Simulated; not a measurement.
BaIF: do energies and stresses tell the same story?

Computed with DFT PBE, scalar-relativistic, plane waves, PAW.

Cutoff 420 eV; k points 6×6×4 on the computed 6-atom cell (Γ-centred); Gaussian smearing, width 0.02 eV; no spin polarisation.

Relaxed cell: P4/nmm, a = 4.650 Å, b = 4.650 Å, c = 8.376 Å, α = 90.00°, β = 90.00°, γ = 90.00°, 6 atoms in the primitive cell. Whether it is the stable form of this composition wasn't checked.

Energies at zero smearing and pressures from the stress tensor, at volumes with shape and atoms relaxed:
```json
{"V (Å³/atom)": "26.566", "E − E(first) (meV/atom)": "0.00", "P (GPa)": "4.483"}
{"V (Å³/atom)": "27.472", "E − E(first) (meV/atom)": "-20.66", "P (GPa)": "2.906"}
{"V (Å³/atom)": "28.378", "E − E(first) (meV/atom)": "-33.28", "P (GPa)": "1.635"}
{"V (Å³/atom)": "29.283", "E − E(first) (meV/atom)": "-39.53", "P (GPa)": "0.691"}
{"V (Å³/atom)": "30.189", "E − E(first) (meV/atom)": "-41.37", "P (GPa)": "0.008"}
{"V (Å³/atom)": "31.095", "E − E(first) (meV/atom)": "-41.04", "P (GPa)": "-0.234"}
{"V (Å³/atom)": "32.000", "E − E(first) (meV/atom)": "-40.32", "P (GPa)": "-0.260"}
```

Task: Check P = −dE/dV between neighbouring volumes, and get the bulk modulus from the pressures alone.

Result: With 1 eV/Å³ = 160.2 GPa:
| middle V (Å³/atom) | −ΔE/ΔV (GPa) | mean P (GPa) |
| --- | --- | --- |
| 27.019 | 3.656 | 3.694 |
| 27.925 | 2.232 | 2.270 |
| 28.831 | 1.106 | 1.163 |
| 29.736 | 0.324 | 0.349 |
| 30.642 | -0.058 | -0.113 |
| 31.548 | -0.128 | -0.247 |

The two differ by 0.120 GPa at most. The mean of two end pressures misses the average over a step by about ΔV² P″/12, up to 0.040 GPa here; with that taken off 0.151 GPa remains, from the finite cutoff, the mesh or the relaxation's tolerance. Around V = 30.189 Å³/atom, the two neighbours give B = −V ΔP/ΔV = 30.189 × 0.925 / 1.811 = 15.4 GPa, against B0 = 10.2 GPa from the Birch–Murnaghan fit of the energies, which describes these points poorly (B0' = 24.7).

1 further run of this set didn't finish or converge.

Wall-clock times with 6 atoms in the input, where recorded: PBE cell relaxation, 83 s on 2 threads of Arm Neoverse V1; PBE fixed-volume relaxation (6 runs), 76 s to 2.3 min each on one thread (processor not recorded); PBE single point, 2.4 min on one thread (processor not recorded). Launch command of the longest: `dft run input.yaml --threads 1 --pin off --max-ram 2560MiB --backend cpu --events-out ev --progress --plain --runs-dir out`. Each time covers all that its run computed. Some hosts were shared, and the program was a development build.
